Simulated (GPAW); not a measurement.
# BaTe (Fm-3m) in GPAW: notebook, part 2 of 4

GPAW 26.7.0. Earlier steps stand in the parts before.

## Step 4: Band structure, PBE

run.py

```python
from ase.dft.bandgap import bandgap
from ase.io import read, write
from ase.units import GPa
from gpaw import GPAW, PW

atoms = read('BaTe.cif')

calc = GPAW(mode=PW(600),
            xc='PBE',
            kpts={'size': (6, 6, 6), 'gamma': True},
            occupations={'name': 'fermi-dirac', 'width': 0.05},
            setups={'Te': '16'},
            nbands=-8,
            convergence={'density': 1e-05, 'energy': 1e-05},
            maxiter=150,
            txt='gpaw.txt')
atoms.calc = calc
energy = atoms.get_potential_energy()
forces = atoms.get_forces()
stress = atoms.get_stress()
calc.write('gs.gpw')
write('result.traj', atoms)
print(f'Energy: {energy:.6f} eV')
print('Forces (eV/A):')
print(forces.round(4))
print('Stress (GPa):', (stress / GPa).round(3))
print('Fermi level:', round(calc.get_fermi_level(), 4), 'eV')
print(f'Gap: {bandgap(calc)[0]:.4f} eV, direct: {bandgap(calc, direct=True)[0]:.4f} eV')

path = atoms.cell.bandpath('GXWKGLUWLK,UX', npoints=100, eps=1e-4)
bs_calc = calc.fixed_density(kpts=path, symmetry='off', nbands=-21,
                             convergence={'bands': 'CBM+6.0', 'eigenstates': 1e-6}, txt='bands.txt')
bs = bs_calc.band_structure()
bs.write('bs.json')
print(f'Gap on the path: {bandgap(bs_calc)[0]:.4f} eV')
```

BaTe.cif

```cif
data_BaTe
_cell_length_a 4.82246825
_cell_length_b 4.82246825
_cell_length_c 4.82246825
_cell_angle_alpha 60.00000000
_cell_angle_beta 60.00000000
_cell_angle_gamma 60.00000000
_space_group_name_H-M_alt 'P1'
_space_group_name_Hall 'P 1'
_space_group_IT_number 1
loop_
_space_group_symop_operation_xyz
'x,y,z'
loop_
_atom_site_label
_atom_site_type_symbol
_atom_site_symmetry_multiplicity
_atom_site_Wyckoff_symbol
_atom_site_fract_x
_atom_site_fract_y
_atom_site_fract_z
_atom_site_occupancy
Ba1 Ba 1 a 0.0000000000 0.0000000000 0.0000000000 1
Te1 Te 1 a 0.5000000000 0.5000000000 0.5000000000 1
```

Potentials or basis: GPAW PAW data sets (gpaw-data 1.2.1), other valence, pw.

Started as:

```bash
$ OMP_NUM_THREADS=1 python run.py
```

gpaw.txt:

```text
__  _  _
 | _ |_)|_||  |
 |__||  | ||/\| - 26.7.0

Input parameters:
  mode=PW(ecut=600.0),
  convergence={'density': 1e-05, 'energy': 1e-05},
  kpts=MonkhorstPack(size=(6, 6, 6), gamma=True),
  maxiter=150,
  nbands=-8,
  occupations=Occupations(name='fermi-dirac', width=0.05),
  setups={'Te': '16'},
  xc=XC(name='PBE')

Diagonalizing LCAO Hamiltonian
Converting LCAO to pw mode

                     Te

       Ba

Atoms  # Å, Bohr magnetons
|   | symbol |        x |        y |        z |    initial magnetic moments |
|---|--------|----------|----------|----------|-----------------------------|
| 0 |     Ba | 0.000000 | 0.000000 | 0.000000 | ( 0.0000,  0.0000,  0.0000) |
| 1 |     Te | 4.822468 | 2.784253 | 1.968764 | ( 0.0000,  0.0000,  0.0000) |

Unit cell  # Å
| periodic |        x |        y |        z |  lengths |    angles |
|----------|----------|----------|----------|----------|-----------|
|      yes | 4.822468 | 0.000000 | 0.000000 | 4.822468 | 60.000000 |
|      yes | 2.411234 | 4.176380 | 0.000000 | 4.822468 | 60.000000 |
|      yes | 2.411234 | 1.392127 | 3.937529 | 4.822468 | 60.000000 |

Number of symmetries: 48
Symmetry operations  # r_c * U_cc + t_c -> r_c
|    | kind |            matrix            |
|----|------|------------------------------|
|  0 |  σ   |  1, 0, 0,  1, 0,-1,  1,-1, 0 |
|  1 |  C2  |  1, 0, 0,  1,-1, 0,  1, 0,-1 |
|  2 |  E   |  1, 0, 0,  0, 1, 0,  0, 0, 1 |
|  3 |  σ   |  1, 0, 0,  0, 0, 1,  0, 1, 0 |
|  4 |  C4  |  1, 0,-1,  1, 0, 0,  1,-1, 0 |
|  5 |  S6  |  1, 0,-1,  1,-1, 0,  1, 0, 0 |
|  6 |  σ   |  1, 0,-1,  0, 1,-1,  0, 0,-1 |
|  7 |  C3  |  1, 0,-1,  0, 0,-1,  0, 1,-1 |
|  8 |  S6  |  1,-1, 0,  1, 0, 0,  1, 0,-1 |
|  9 |  C4  |  1,-1, 0,  1, 0,-1,  1, 0, 0 |
| 10 |  C3  |  1,-1, 0,  0,-1, 1,  0,-1, 0 |
| 11 |  σ   |  1,-1, 0,  0,-1, 0,  0,-1, 1 |
| 12 |  σ   |  0, 1, 0,  1, 0, 0,  0, 0, 1 |
| 13 |  C4  |  0, 1, 0,  0, 1,-1, -1, 1, 0 |
| 14 |  C3  |  0, 1, 0,  0, 0, 1,  1, 0, 0 |
| 15 |  S6  |  0, 1, 0, -1, 1, 0,  0, 1,-1 |
| 16 |  C2  |  0, 1,-1,  1, 0,-1,  0, 0,-1 |
| 17 |  σ   |  0, 1,-1,  0, 1, 0, -1, 1, 0 |
| 18 |  S4  |  0, 1,-1,  0, 0,-1,  1, 0,-1 |
| 19 |  C4  |  0, 1,-1, -1, 1, 0,  0, 1, 0 |
| 20 |  C3  |  0, 0, 1,  1, 0, 0,  0, 1, 0 |
| 21 |  σ   |  0, 0, 1,  0, 1, 0,  1, 0, 0 |
| 22 |  S6  |  0, 0, 1,  0,-1, 1, -1, 0, 1 |
| 23 |  C4  |  0, 0, 1, -1, 0, 1,  0,-1, 1 |
| 24 |  S4  |  0, 0,-1,  1, 0,-1,  0, 1,-1 |
| 25 |  C3  |  0, 0,-1,  0, 1,-1,  1, 0,-1 |
| 26 |  C2  |  0, 0,-1,  0,-1, 0, -1, 0, 0 |
| 27 |  S6  |  0, 0,-1, -1, 0, 0,  0,-1, 0 |
| 28 |  S4  |  0,-1, 1,  1,-1, 0,  0,-1, 0 |
| 29 |  C4  |  0,-1, 1,  0, 0, 1, -1, 0, 1 |
| 30 |  C2  |  0,-1, 1,  0,-1, 0,  1,-1, 0 |
| 31 |  σ   |  0,-1, 1, -1, 0, 1,  0, 0, 1 |
| 32 |  C3  |  0,-1, 0,  1,-1, 0,  0,-1, 1 |
| 33 |  S6  |  0,-1, 0,  0, 0,-1, -1, 0, 0 |
| 34 |  S4  |  0,-1, 0,  0,-1, 1,  1,-1, 0 |
| 35 |  C2  |  0,-1, 0, -1, 0, 0,  0, 0,-1 |
| 36 |  C2  | -1, 1, 0,  0, 1, 0,  0, 1,-1 |
| 37 |  S6  | -1, 1, 0,  0, 1,-1,  0, 1, 0 |
| 38 |  S4  | -1, 1, 0, -1, 0, 1, -1, 0, 0 |
| 39 |  C3  | -1, 1, 0, -1, 0, 0, -1, 0, 1 |
| 40 |  S6  | -1, 0, 1,  0, 0, 1,  0,-1, 1 |
| 41 |  C2  | -1, 0, 1,  0,-1, 1,  0, 0, 1 |
| 42 |  C3  | -1, 0, 1, -1, 1, 0, -1, 0, 0 |
| 43 |  S4  | -1, 0, 1, -1, 0, 0, -1, 1, 0 |
| 44 |  C2  | -1, 0, 0,  0, 0,-1,  0,-1, 0 |
| 45 |  i   | -1, 0, 0,  0,-1, 0,  0, 0,-1 |
| 46 |  σ   | -1, 0, 0, -1, 1, 0, -1, 0, 1 |
| 47 |  C2  | -1, 0, 0, -1, 0, 1, -1, 1, 0 |

BZ-sampling:
  Number of BZ points: 216
  Number of IBZ points: 16

  Monkhorst-Pack size: [6, 6, 6]
  Monkhorst-Pack shift: [0.08333333333333333, 0.08333333333333333, 0.08333333333333333]

K-points  # in reciprocal-cell coordinates
|     |                                coordinates |     weight |
|-----|--------------------------------------------|------------|
|   0 | (  0.00000000,   0.00000000,   0.00000000) | 0.00462963 |
|   1 | (  0.16666667,   0.16666667,   0.00000000) | 0.02777778 |
|   2 | (  0.16666667,   0.16666667,   0.16666667) | 0.03703704 |
|   3 | (  0.33333333,   0.16666667,   0.16666667) | 0.05555556 |
|   4 | (  0.33333333,   0.33333333,  -0.33333333) | 0.05555556 |
|   5 | (  0.33333333,   0.33333333,   0.00000000) | 0.02777778 |
|   6 | (  0.33333333,   0.33333333,   0.16666667) | 0.11111111 |
|   7 | (  0.33333333,   0.33333333,   0.33333333) | 0.03703704 |
|   8 | (  0.50000000,   0.33333333,  -0.33333333) | 0.11111111 |
|   9 | (  0.50000000,   0.33333333,  -0.16666667) | 0.05555556 |
| ... |                                            |            |
|  15 | (  0.50000000,   0.50000000,   0.50000000) | 0.01851852 |

Plane wave coefficients: 2685
Cutoff: 600.0 eV

Spin-components: 1 (collinear spins)
Bands:           21
Projectors:      12
Spin-degeneracy: 2
Datatype:        complex128

Parallelization:
  kpt:    1
  domain: 1
  band:   1

Density:
  Valence electrons: 26.0
  Components: 1
  Grid points: [28 28 28]
  Charge: 0.0  # |e|

Potential:
  Grid points: [28 28 28]

species:
  Ba:
    name:    Barium
    Z:       56.0
    valence: 10
    core:    46
    charge:  0.0  # [|e|]
    compensation charges:
      type: gauss
      rc: 0.37  # [Å]
      lmax: 2
    cutoffs:
      filter: 2.06  # [Å]
      core: 2.33  # [Å]
    projectors
    | kind |    occ | energy [eV] | rcut [Å] |
    |------|--------|-------------|----------|
    |   5s |  2.000 |     -33.644 |    1.164 |
    |   6s |  2.000 |      -3.229 |    1.164 |
    |   5p |  6.000 |     -18.744 |    1.164 |
    |    p |        |       0.000 |    1.164 |
    |    d |        |       0.000 |    1.164 |
    |    d |        |      27.211 |    1.164 |

    Using partial waves for Ba as LCAO basis

  Te:
    name:    Tellurium
    Z:       52.0
    valence: 16
    core:    36
    charge:  0.0  # [|e|]
    compensation charges:
      type: gauss
      rc: 0.37  # [Å]
      lmax: 2
    cutoffs:
      filter: 2.06  # [Å]
      core: 2.12  # [Å]
    projectors
    | kind |    occ | energy [eV] | rcut [Å] |
    |------|--------|-------------|----------|
    |   5s |  2.000 |     -15.088 |    1.164 |
    |   5p |  4.000 |      -5.955 |    1.164 |
    |   4d | 10.000 |     -41.660 |    1.164 |
    |    s |        |      12.123 |    1.164 |
    |    p |        |      21.256 |    1.164 |
    |    d |        |     -14.449 |    1.164 |

    Using partial waves for Te as LCAO basis

Reference energy: -406068.525948  # eV

eigensolver:
  PPCG
  Converge bands: occupied
  niter=2

density mixing:
  MSR1-Mixer
  Pratt-step length: 0.05
  Maximum mixing coefficient: 0.75
  Old densities: 10
  SVD Regularization: 0.005
  Good broyden scale: 1.0
  Trust region scale: 1.0
  Backstep threshold: 4.0
  History deletion threshold: 6.0
  Fourier metric: weight=20.0, sigma=0.015

occupation numbers:
  Fermi-Dirac:
    width: 0.0500  # eV

poisson solver:
  ecut: 4800.0  # eV

xc functional:
  name: PBE with 2 nearest neighbor stencil

convergence criteria:
- Maximum integral of absolute [dens]ity change: 1e-05 electrons / valence electron
- Maximum [total energy] change in last 3 cyles: 1e-05 eV / valence electron
- Maximum integral of absolute [eigenst]ate change: 4e-08 eV^2 / valence electron
maximum number of iterations: 150

SCF iterations
|iter     | |      energy | eigst |  dens |
|---------|-|-------------|-------|-------|
|iter:   1| |   -8.582011 | -0.26 |       |
|iter:   2| |   -8.576998 | -2.02 | -1.35 |
|iter:   3| |   -8.479292 | -2.61 | -1.39 |
|iter:   4| |   -8.480376 | -3.42 | -1.86 |
|iter:   5| |   -8.481388 | -4.45 | -2.37 |
|iter:   6| |   -8.481574 | -5.41 | -2.83 |
|iter:   7| |   -8.481575c| -7.20 | -3.94 |
|iter:   8| |   -8.481575c| -8.11c| -4.45 |
|iter:   9| |   -8.481575c| -8.45c| -5.22c|

Converged in 9 steps
Energy contributions relative to reference atoms: (reference = -406068.525948)

Energy contributions:
  Kinetic:          14.217082
  Coulomb:         -11.828729
  Zero:             -0.039046
  External:          0.000000
  Xc:              -10.830882
  Entropy:          -0.000000
  Spinorbit:         0.000000
  ----------------------------
  Free energy:      -8.481575
  Extrapolated:     -8.481575

dipole moment: (-58.352733, -33.689966, -23.822403)  # |e|*Ang

Fermi level: 6.006
Eigenvalues  # (at kpt = [0.000, 0.000, 0.000])
| band index |      eig [eV] | occ [0-2] |
|------------|---------------|-----------|
|          0 |       -29.648 |     2.000 |
|        ... |               |           |
|          5 |       -21.422 |     2.000 |
|          6 |        -6.624 |     2.000 |
|          7 |        -6.624 |     2.000 |
|          8 |        -6.624 |     2.000 |
|          9 |        -4.342 |     2.000 |
|         10 |         5.354 |     2.000 |
[... 8 lines left out ...]
|         19 |        12.343 |     0.000 |
|         20 |        17.980 |     0.000 |

Gap: 1.301 eV
Transition (v -> c):
  (s=0, k=0, n=12, [0.00, 0.00, 0.00]) -> (s=0, k=12, n=13, [0.50, 0.50, 0.00])
Direct/indirect transitions are different
Direct gap: 1.672 eV
Transition at: (s=0, k=12, n=12, [0.50, 0.50, 0.00])

Forces  # eV/Ang
|        x |       y |        z |
|----------|---------|----------|
| -0.00000 | 0.00000 | -0.00000 |  # Ba   0
| -0.00000 | 0.00000 | -0.00000 |  # Te   1

Stress tensor  # eV/Ang^3
|         x |         y |         z |
|-----------|-----------|-----------|
| -0.021476 |  0.000000 |  0.000000 |
|  0.000000 | -0.021476 | -0.000000 |
|  0.000000 | -0.000000 | -0.021476 |

# Writing to gs.gpw (mode='')
```

It took 2.9 min on 1 thread of Arm Neoverse N1, shared host; peak memory 0.4 GiB.

Results:

```
Free energy             : -8.4816 eV
Pressure                : 3.4 GPa
Band gap on the k mesh  : 1.30 eV, indirect (least direct gap 1.67 eV)
Band gap along the path : 1.30 eV, indirect (least direct gap 1.67 eV)
```

Levels at the corners of the path, in eV from the valence-band top:
```tsv
point	band 11	band 12	band 13	band 14	band 15	band 16
Γ	0.00	0.00	0.00	2.83	2.83	2.83
X	-1.13	-0.37	-0.37	1.30	4.47	4.94
W	-1.41	-0.97	-0.97	3.50	3.50	4.96
K	-1.36	-1.08	-0.84	2.47	5.18	5.36
Γ	0.00	0.00	0.00	2.83	2.83	2.83
L	-2.44	-1.28	-1.28	4.22	4.99	5.10
U	-1.36	-1.08	-0.84	2.47	5.18	5.36
W	-1.41	-0.97	-0.97	3.50	3.50	4.96
L	-2.44	-1.28	-1.28	4.22	4.99	5.10
K	-1.36	-1.08	-0.84	2.47	5.18	5.36
U	-1.36	-1.08	-0.84	2.47	5.18	5.36
X	-1.13	-0.37	-0.37	1.30	4.47	4.94
```

Caveat: spin-orbit coupling is left out, which moves the levels of the heavy elements.

## Step 5: Equation of state, BLYP+D3(BJ)

run.py

```python
from ase.calculators.mixing import SumCalculator
from ase.eos import EquationOfState
from ase.io import Trajectory, read
from ase.units import GPa
from dftd3.ase import DFTD3
from gpaw import GPAW, PW, setup_paths

setup_paths.insert(0, '.')

atoms = read('POSCAR')

traj = Trajectory('eos.traj', 'w')
volumes, energies = [], []
for x in [0.94, 0.96, 0.98, 1.0, 1.02, 1.04, 1.06]:
    a = atoms.copy()
    a.set_cell(atoms.cell * x**(1 / 3), scale_atoms=True)
    calc = GPAW(mode=PW(600),
                xc='BLYP',
                kpts={'size': (6, 6, 6), 'gamma': True},
                occupations={'name': 'fermi-dirac', 'width': 0.05},
                nbands=16,
                convergence={'density': 1e-05, 'energy': 1e-05},
                eigensolver='davidson',
                maxiter=150,
                txt=f'eos-{x:.2f}.txt')
    a.calc = SumCalculator([calc, DFTD3(method='blyp', damping='d3bj')])
    energies.append(a.get_potential_energy())
    volumes.append(a.get_volume())
    p = -a.get_stress()[:3].mean() / GPa
    calc.write(f'eos-{x:.2f}.gpw')
    traj.write(a)
    print(f'{x:.2f} {volumes[-1]:10.4f} A^3 {energies[-1]:14.6f} eV {p:9.3f} GPa', flush=True)

v0, e0, B = EquationOfState(volumes, energies, eos='birchmurnaghan').fit()
print(f'V0 = {v0:.4f} A^3, E0 = {e0:.6f} eV, B0 = {B / GPa:.2f} GPa')
```

POSCAR

```
BaTe
1.0
    0.0000000000      3.4100000000      3.4100000000
    3.4100000000      0.0000000000      3.4100000000
    3.4100000000      3.4100000000      0.0000000000
Ba Te
1 1
Direct
    0.0000000000      0.0000000000      0.0000000000
    0.5000000000      0.5000000000      0.5000000000
```

Potentials or basis: PAW data sets generated in the run's folder for this functional, pw.

Started as:

```bash
$ gpaw-setup -f BLYP Ba Te
$ OMP_NUM_THREADS=1 python run.py
```

Run time: 2.3 min. Hardware: 1 thread of Arm Neoverse N1, shared host; peak memory 0.27 GiB.

The run converged. Its results:

| Quantity | Value |
| --- | --- |
| Equilibrium volume | 42.61 Å³/atom (rough: see the caveat) |
| Bulk modulus | 32 GPa (rough) |

Energy against volume, from the lowest point:
| volume (Å³/atom) | energy (meV/atom) |
| --- | --- |
| 37.273 | 82.78 |
| 38.066 | 57.55 |
| 38.859 | 37.51 |
| 39.652 | 22.17 |
| 40.445 | 11.08 |
| 41.238 | 3.81 |
| 42.031 | 0.00 |

Caveat: the minimum lies near or beyond the end of the volumes run. The run has no spin-orbit coupling, so splittings on Ba, Te are missing.

(Part 2 of 4 ends here.)
